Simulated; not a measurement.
Computed Hubbard U of EuAs under several protocols (linear response)

Space group P-6m2 (No. 187). a = 4.718 Å, b = 4.718 Å, c = 5.950 Å, α = 90.00°, β = 90.00°, γ = 120.00°
| atom | site | symmetry | x | y | z |
| --- | --- | --- | --- | --- | --- |
| As | 2i | 3m. | 0.6667 | 0.3333 | 0.7780 |
| Eu | 1b | -6m2 | 0.0000 | 0.0000 | 0.5000 |
| Eu | 1c | -6m2 | 0.3333 | 0.6667 | 0.0000 |

Plane waves and PAW, scalar-relativistic (no spin–orbit coupling), 6×6×4 k-mesh, space group P-6m2; spin: collinear, antiparallel start. U acts on the Eu 4f shell and is computed by perturbation theory on the q mesh given, once.

Problem. What U results, and how much does the protocol matter?

Solution. 
```csv
functional,mode,start,q mesh,projectors,cutoff (eV),U (eV),occupation in the last response cycle,gap with U,largest moment with U (μB)
PBE,one shot,U = 0,2×2×2,all electron orthogonalised atomic,420,"Eu 4f: 6.51, Eu 4f: 6.51","Eu 4f: 6.82, Eu 4f: 6.77",zero (metallic on this mesh),6.92
PBE,one shot,U = 0,1×1×1,all electron orthogonalised atomic,420,"Eu 4f: 6.26, Eu 4f: 6.39","Eu 4f: 6.82, Eu 4f: 6.77",zero (metallic on this mesh),6.92
PBE,one shot,U = 0,2×2×2,atomic,420,"Eu 4f: 7.41, Eu 4f: 7.34","Eu 4f: 6.83, Eu 4f: 6.79",zero (metallic on this mesh),6.93
```

U is the difference of the inverse responses of the shell's occupation to a shift of its level, χ0⁻¹ − χ⁻¹. For the run that gives 6.51 eV: 1/(-1.234) − 1/(-0.1362) = -0.81 + 7.34 = 6.53 eV (rounding, and the run's inverting the responses of all sites together, shift the last digit). χ0 is the response at fixed potentials; the self-consistent χ is smaller in size, because the electrons' repulsion opposes the change. With all else alike, changing the q mesh from 2×2×2 to 1×1×1 moves U on Eu 4f (first site) by -0.25 eV; changing the projectors from all electron orthogonalised atomic to atomic moves U on Eu 4f (first site) by +0.90 eV. The values for Eu 4f spread over 1.2 eV, so a U holds for its own projectors and protocol alone. Of 5 runs of this kind 2 are left out: 1 didn't converge, 1 is in doubt (a U out of range, a response too weak to invert, a state that may not be the lowest or a known fault).

Caveats: U still moves with the q mesh, and no finer one shows it settled; filled bands differ between k-points; near a full or half-full shell U depends strongly on the state from which it is measured; one pattern of opposed moments was run, and the real order may differ; the structure was taken from the Materials Project database, whose cells are computed, and wasn't matched to a measured crystal.

Timing: 3 timed runs behind this (inputs of 4 atoms) needed 66 s to 2.9 min of wall time each, on 4 threads of Arm Neoverse V2. Launch command: `dft run input.yaml --threads 4 --pin off --max-ram 6144MiB --backend cpu --events-out ev --progress --plain --runs-dir out`. The hosts were shared, and the program was a development build.
